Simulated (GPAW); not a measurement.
# TiS2 (P-3m1) in GPAW: convergence with plane-wave cutoff (eV)

Aim: find how far plane-wave cutoff (eV) must go before the results for TiS2 settle, at PBE. This setting moves, with any that are tied to it; all else stays.

Program: GPAW 26.7.0. These are calculated values, not measurements. Logs are shortened: lines on timing, memory, paths and dates and some standing lists are left out, and cuts for length are marked. The log counts tension as positive stress, the text compression.

**1. The structure**

Symmetry: P-3m1, No. 164, trigonal system. The conventional cell has a = 3.412 Å, b = 3.412 Å, c = 5.695 Å, α = 90.00°, β = 90.00°, γ = 120.00°. Ti (site symmetry -3m) is surrounded by 6 S at 2.43 Å. Around S (site symmetry 3m) lie 3 Ti at 2.43 Å.

**2. With plane-wave cutoff (eV) 200**

The input, run.py:

```python
from ase import Atoms
from ase.dft.bandgap import bandgap
from ase.io import write
from ase.units import GPa
from gpaw import GPAW, PW

atoms = Atoms(['Ti', 'S', 'S'],
              cell=[[3.412, 0.0, 0.0],
                    [-1.706, 2.9548786777, 0.0],
                    [0.0, 0.0, 5.695]],
              scaled_positions=[[0.0, 0.0, 0.0],
                                [0.6666666667, 0.3333333333, 0.75],
                                [0.3333333333, 0.6666666667, 0.25]],
              pbc=True)

calc = GPAW(mode=PW(200),
            xc='PBE',
            kpts={'size': (7, 7, 4), 'gamma': True},
            occupations={'name': 'fermi-dirac', 'width': 0.05},
            nbands=24,
            convergence={'density': 1e-05, 'energy': 1e-05},
            maxiter=100,
            txt='gpaw.txt')
atoms.calc = calc
energy = atoms.get_potential_energy()
forces = atoms.get_forces()
stress = atoms.get_stress()
calc.write('gs.gpw')
write('result.traj', atoms)
print(f'Energy: {energy:.6f} eV')
print('Forces (eV/A):')
print(forces.round(4))
print('Stress (GPa):', (stress / GPa).round(3))
print('Fermi level:', round(calc.get_fermi_level(), 4), 'eV')
print(f'Gap: {bandgap(calc)[0]:.4f} eV, direct: {bandgap(calc, direct=True)[0]:.4f} eV')
```

Potentials or basis: GPAW PAW data sets (gpaw-data 1.2.1), pw.

The run is started by

```sh
$ OMP_NUM_THREADS=1 python run.py
```

gpaw.txt:

```text
__  _  _
 | _ |_)|_||  |
 |__||  | ||/\| - 26.7.0

Input parameters:
  mode=PW(ecut=200.0),
  convergence={'density': 1e-05, 'energy': 1e-05},
  kpts=MonkhorstPack(size=(7, 7, 4), gamma=True),
  maxiter=100,
  nbands=24,
  occupations=Occupations(name='fermi-dirac', width=0.05),
  xc=XC(name='PBE')

Diagonalizing LCAO Hamiltonian
Converting LCAO to pw mode

            S

         S

       Ti

Atoms  # Å, Bohr magnetons
|   | symbol |         x |        y |        z |    initial magnetic moments |
|---|--------|-----------|----------|----------|-----------------------------|
| 0 |     Ti |  0.000000 | 0.000000 | 0.000000 | ( 0.0000,  0.0000,  0.0000) |
| 1 |      S |  1.706000 | 0.984960 | 4.271250 | ( 0.0000,  0.0000,  0.0000) |
| 2 |      S | -0.000000 | 1.969919 | 1.423750 | ( 0.0000,  0.0000,  0.0000) |

Unit cell  # Å
| periodic |         x |        y |        z |  lengths |     angles |
|----------|-----------|----------|----------|----------|------------|
|      yes |  3.412000 | 0.000000 | 0.000000 | 3.412000 |  90.000000 |
|      yes | -1.706000 | 2.954879 | 0.000000 | 3.412000 |  90.000000 |
|      yes |  0.000000 | 0.000000 | 5.695000 | 5.695000 | 120.000000 |

Number of symmetries: 12
Symmetry operations  # r_c * U_cc + t_c -> r_c
|    | kind |            matrix            |
|----|------|------------------------------|
|  0 |  σ   |  1, 1, 0,  0,-1, 0,  0, 0, 1 |
|  1 |  S6  |  1, 1, 0, -1, 0, 0,  0, 0,-1 |
|  2 |  E   |  1, 0, 0,  0, 1, 0,  0, 0, 1 |
|  3 |  C2  |  1, 0, 0, -1,-1, 0,  0, 0,-1 |
|  4 |  C2  |  0, 1, 0,  1, 0, 0,  0, 0,-1 |
|  5 |  C3  |  0, 1, 0, -1,-1, 0,  0, 0, 1 |
|  6 |  S6  |  0,-1, 0,  1, 1, 0,  0, 0,-1 |
|  7 |  σ   |  0,-1, 0, -1, 0, 0,  0, 0, 1 |
|  8 |  σ   | -1, 0, 0,  1, 1, 0,  0, 0, 1 |
|  9 |  i   | -1, 0, 0,  0,-1, 0,  0, 0,-1 |
| 10 |  C3  | -1,-1, 0,  1, 0, 0,  0, 0, 1 |
| 11 |  C2  | -1,-1, 0,  0, 1, 0,  0, 0,-1 |

BZ-sampling:
  Number of BZ points: 196
  Number of IBZ points: 28

  Monkhorst-Pack size: [7, 7, 4]
  Monkhorst-Pack shift: [0.0, 0.0, 0.125]

K-points  # in reciprocal-cell coordinates
|     |                                coordinates |     weight |
|-----|--------------------------------------------|------------|
|   0 | (  0.00000000,   0.00000000,   0.00000000) | 0.00510204 |
|   1 | (  0.00000000,   0.00000000,   0.25000000) | 0.01020408 |
|   2 | (  0.00000000,   0.00000000,   0.50000000) | 0.00510204 |
|   3 | (  0.14285714,   0.00000000,  -0.25000000) | 0.03061224 |
|   4 | (  0.14285714,   0.00000000,   0.00000000) | 0.03061224 |
|   5 | (  0.14285714,   0.00000000,   0.25000000) | 0.03061224 |
|   6 | (  0.14285714,   0.00000000,   0.50000000) | 0.03061224 |
|   7 | (  0.28571429,  -0.14285714,   0.00000000) | 0.03061224 |
|   8 | (  0.28571429,  -0.14285714,   0.25000000) | 0.06122449 |
|   9 | (  0.28571429,  -0.14285714,   0.50000000) | 0.03061224 |
| ... |                                            |            |
|  27 | (  0.42857143,   0.42857143,   0.50000000) | 0.03061224 |

Plane wave coefficients: 376
Cutoff: 200.0 eV

Spin-components: 1 (collinear spins)
Bands:           24
Projectors:      16
Spin-degeneracy: 2
Datatype:        complex128

Parallelization:
  kpt:    1
  domain: 1
  band:   1

Density:
  Valence electrons: 24.0
  Components: 1
  Grid points: [12 12 20]
  Charge: 0.0  # |e|

Potential:
  Grid points: [12 12 20]

species:
  Ti:
    name:    Titanium
    Z:       22.0
    valence: 12
    core:    10
    charge:  0.0  # [|e|]
    compensation charges:
      type: gauss
      rc: 0.38  # [Å]
      lmax: 2
    cutoffs:
      filter: 2.23  # [Å]
      core: 1.02  # [Å]
    projectors
    | kind |    occ | energy [eV] | rcut [Å] |
    |------|--------|-------------|----------|
    |   3s |  2.000 |     -62.623 |    1.270 |
    |   4s |  2.000 |      -4.466 |    1.270 |
    |   3p |  6.000 |     -38.862 |    1.058 |
    |   4p |  0.000 |      -1.466 |    1.058 |
    |   3d |  2.000 |      -4.258 |    1.058 |
    |    d |        |      22.953 |    1.058 |

    Using partial waves for Ti as LCAO basis

  S:
    name:    Sulfur
    Z:       16.0
    valence: 6
    core:    10
    charge:  0.0  # [|e|]
    compensation charges:
      type: gauss
      rc: 0.24  # [Å]
      lmax: 2
    cutoffs:
      filter: 1.77  # [Å]
      core: 1.66  # [Å]
    projectors
    | kind |    occ | energy [eV] | rcut [Å] |
    |------|--------|-------------|----------|
    |   3s |  2.000 |     -17.254 |    0.974 |
    |   3p |  4.000 |      -7.008 |    0.979 |
    |    s |        |       9.957 |    0.974 |
    |    p |        |      20.203 |    0.979 |
    |    d |        |       0.000 |    0.900 |

    Using partial waves for S as LCAO basis

Reference energy: -44939.254077  # eV

eigensolver:
  PPCG
  Converge bands: occupied
  niter=2

density mixing:
  MSR1-Mixer
  Pratt-step length: 0.05
  Maximum mixing coefficient: 0.75
  Old densities: 10
  SVD Regularization: 0.005
  Good broyden scale: 1.0
  Trust region scale: 1.0
  Backstep threshold: 4.0
  History deletion threshold: 6.0
  Fourier metric: weight=20.0, sigma=0.015

occupation numbers:
  Fermi-Dirac:
    width: 0.0500  # eV

poisson solver:
  ecut: 1600.0  # eV

xc functional:
  name: PBE with 2 nearest neighbor stencil

convergence criteria:
- Maximum integral of absolute [dens]ity change: 1e-05 electrons / valence electron
- Maximum [total energy] change in last 3 cyles: 1e-05 eV / valence electron
- Maximum integral of absolute [eigenst]ate change: 4e-08 eV^2 / valence electron
maximum number of iterations: 100

SCF iterations
|iter     | |      energy | eigst |  dens |
|---------|-|-------------|-------|-------|
|iter:   1| |  -18.792935 | -0.35 |       |
|iter:   2| |  -18.451438 | -2.60 | -1.02 |
|iter:   3| |  -17.780114 | -1.69 | -1.09 |
|iter:   4| |  -17.795203 | -3.24 | -1.56 |
|iter:   5| |  -17.798890 | -3.32 | -1.72 |
|iter:   6| |  -17.791638 | -3.93 | -1.92 |
|iter:   7| |  -17.790772 | -5.10 | -2.60 |
|iter:   8| |  -17.790809 | -6.58 | -3.46 |
|iter:   9| |  -17.790796c| -7.90c| -3.97 |
|iter:  10| |  -17.790797c| -8.14c| -4.80 |
|iter:  11| |  -17.790797c| -9.09c| -5.55c|

Converged in 11 steps
Energy contributions relative to reference atoms: (reference = -44939.254077)

Energy contributions:
  Kinetic:           4.521358
  Coulomb:          -8.766144
  Zero:              1.477265
  External:          0.000000
  Xc:              -15.020179
  Entropy:          -0.006192
  Spinorbit:         0.000000
  ----------------------------
  Free energy:     -17.793893
  Extrapolated:    -17.790797

dipole moment: (-5.514951, -9.552175, -18.410109)  # |e|*Ang

Fermi level: 5.917
Eigenvalues  # (at kpt = [0.000, 0.000, 0.000])
| band index |      eig [eV] | occ [0-2] |
|------------|---------------|-----------|
|          0 |       -52.070 |     2.000 |
|        ... |               |           |
|          2 |       -28.235 |     2.000 |
|          3 |       -28.235 |     2.000 |
|          4 |        -7.882 |     2.000 |
|          5 |        -6.197 |     2.000 |
|          6 |         0.550 |     2.000 |
|          7 |         3.124 |     2.000 |
[... 8 lines left out ...]
|         16 |         9.330 |     0.000 |
|         17 |        11.954 |     0.000 |
|        ... |               |           |
|         23 |        18.418 |     0.000 |

No gap
No difference between direct/indirect transitions

Forces  # eV/Ang
|        x |        y |        z |
|----------|----------|----------|
|  0.00000 |  0.00000 |  0.00000 |  # Ti   0
| -0.00000 | -0.00000 |  0.13604 |  # S    1
| -0.00000 |  0.00000 | -0.13604 |  # S    2

Stress tensor  # eV/Ang^3
|         x |         y |        z |
|-----------|-----------|----------|
|  0.058018 | -0.000000 | 0.000000 |
| -0.000000 |  0.058018 | 0.000000 |
|  0.000000 |  0.000000 | 0.053319 |

# Writing to gs.gpw (mode='')
```

Wall time 7.7 s (1 thread of Arm Neoverse V1, shared host); peak memory 0.13 GiB.

What came out:

| Item | Value |
| --- | --- |
| Free energy | -17.7939 eV |
| Pressure | -9.0 GPa |
| Largest force | 0.136 eV/Å |
| Band gap on the k mesh | none (metal or under the smearing width) |

**3. With plane-wave cutoff (eV) 250**

run.py, as its differences from that of step 2:

```diff
@@ -15,3 +15,3 @@
 
-calc = GPAW(mode=PW(200),
+calc = GPAW(mode=PW(250),
             xc='PBE',
```

Potentials or basis: GPAW PAW data sets (gpaw-data 1.2.1), pw.

The run is started by

```sh
$ OMP_NUM_THREADS=1 python run.py
```

Wall time 10 s (1 thread of Arm Neoverse V1, shared host); peak memory 0.13 GiB.

Results:

```
Free energy            : -18.2539 eV
Pressure               : -0.2 GPa
Largest force          : 0.102 eV/Å
Band gap on the k mesh : none (metal or under the smearing width)
```

**4. With plane-wave cutoff (eV) 300**

run.py, as its differences from that of step 3:

```diff
@@ -15,3 +15,3 @@
 
-calc = GPAW(mode=PW(250),
+calc = GPAW(mode=PW(300),
             xc='PBE',
```

The run is started by

```sh
$ OMP_NUM_THREADS=1 python run.py
```

It took 11 s on 1 thread of Arm Neoverse V1, shared host; peak memory 0.13 GiB.

Results:

```yaml
Free_energy: -18.3869 eV
Pressure: -1.1 GPa
Largest_force: 0.104 eV/Å
Band_gap_on_the_k_mesh: none (metal or under the smearing width)
```

**5. With plane-wave cutoff (eV) 350**

run.py, as its differences from that of step 4:

```diff
@@ -15,3 +15,3 @@
 
-calc = GPAW(mode=PW(300),
+calc = GPAW(mode=PW(350),
             xc='PBE',
```

The run is started by

```sh
$ OMP_NUM_THREADS=1 python run.py
```

It took 12 s on 1 thread of Arm Neoverse V1, shared host; peak memory 0.14 GiB.

What came out:

```
Free energy            : -18.5386 eV
Pressure               : -0.9 GPa
Largest force          : 0.095 eV/Å
Band gap on the k mesh : none (metal or under the smearing width)
```

**6. With plane-wave cutoff (eV) 400**

run.py, as its differences from that of step 5:

```diff
@@ -15,3 +15,3 @@
 
-calc = GPAW(mode=PW(350),
+calc = GPAW(mode=PW(400),
             xc='PBE',
```

Potentials or basis: GPAW PAW data sets (gpaw-data 1.2.1), pw.

The run is started by

```sh
$ OMP_NUM_THREADS=1 python run.py
```

It took 14 s on 1 thread of Arm Neoverse V1, shared host; peak memory 0.14 GiB.

Results:

```
Free energy            : -18.6332 eV
Pressure               : 0.0 GPa
Largest force          : 0.087 eV/Å
Band gap on the k mesh : none (metal or under the smearing width)
```

**7. With plane-wave cutoff (eV) 500**

run.py, as its differences from that of step 6:

```diff
@@ -15,3 +15,3 @@
 
-calc = GPAW(mode=PW(400),
+calc = GPAW(mode=PW(500),
             xc='PBE',
```

The run is started by

```sh
$ OMP_NUM_THREADS=1 python run.py
```

Wall time 22 s (1 thread of Arm Neoverse V1, shared host); peak memory 0.16 GiB.

It converged, with:

- Free energy: -18.6845 eV
- Pressure: 0.6 GPa
- Largest force: 0.092 eV/Å
- Band gap on the k mesh: none (metal or under the smearing width)

**8. With plane-wave cutoff (eV) 600**

run.py, as its differences from that of step 7:

```diff
@@ -15,3 +15,3 @@
 
-calc = GPAW(mode=PW(500),
+calc = GPAW(mode=PW(600),
             xc='PBE',
```

The run is started by

```sh
$ OMP_NUM_THREADS=1 python run.py
```

Wall time 24 s (1 thread of Arm Neoverse V1, shared host); peak memory 0.17 GiB.

The run converged. Its results:

```
Free energy            : -18.7125 eV
Pressure               : 0.4 GPa
Largest force          : 0.092 eV/Å
Band gap on the k mesh : none (metal or under the smearing width)
```

**9. With plane-wave cutoff (eV) 800**

run.py, as its differences from that of step 8:

```diff
@@ -15,3 +15,3 @@
 
-calc = GPAW(mode=PW(600),
+calc = GPAW(mode=PW(800),
             xc='PBE',
```

Potentials or basis: GPAW PAW data sets (gpaw-data 1.2.1), pw.

The run is started by

```sh
$ OMP_NUM_THREADS=1 python run.py
```

It took 41 s on 1 thread of Arm Neoverse V1, shared host; peak memory 0.21 GiB.

The run converged. Its results:

- Free energy: -18.7565 eV
- Pressure: 0.6 GPa
- Largest force: 0.092 eV/Å
- Band gap on the k mesh: none (metal or under the smearing width)

**10. With plane-wave cutoff (eV) 1000**

run.py, as its differences from that of step 9:

```diff
@@ -15,3 +15,3 @@
 
-calc = GPAW(mode=PW(800),
+calc = GPAW(mode=PW(1000),
             xc='PBE',
```

The run is started by

```sh
$ OMP_NUM_THREADS=1 python run.py
```

It took 46 s on 1 thread of Arm Neoverse V1, shared host; peak memory 0.24 GiB.

The run converged. Its results:

| Item | Value |
| --- | --- |
| Free energy | -18.7660 eV |
| Pressure | 0.8 GPa |
| Largest force | 0.092 eV/Å |
| Band gap on the k mesh | none (metal or under the smearing width) |

**11. The series at a glance**

```csv
plane-wave cutoff (eV),"energy less the tightest run, at zero smearing (meV/atom)",pressure (GPa),largest force (eV/Å),SCF cycles,CPU time (s),peak memory (GiB)
200,323.89,-9.04,0.136,11,7.7,0.13
250,170.66,-0.20,0.102,11,10,0.13
300,126.37,-1.08,0.104,11,11,0.13
350,75.78,-0.88,0.095,11,12,0.14
400,44.28,-0.02,0.087,11,14,0.14
500,27.18,0.58,0.092,11,22,0.16
600,17.85,0.44,0.092,11,24,0.17
800,3.19,0.63,0.092,11,41,0.21
1000,0.00,0.76,0.092,11,46,0.24
```

Against the tightest run, the largest force stays within 0.005 eV/Å from 350 on. Not settled before the last step: the energy (to 1 meV/atom), the pressure (to 0.1 GPa). The tightest run that finished is the yardstick and may itself not be fully converged.
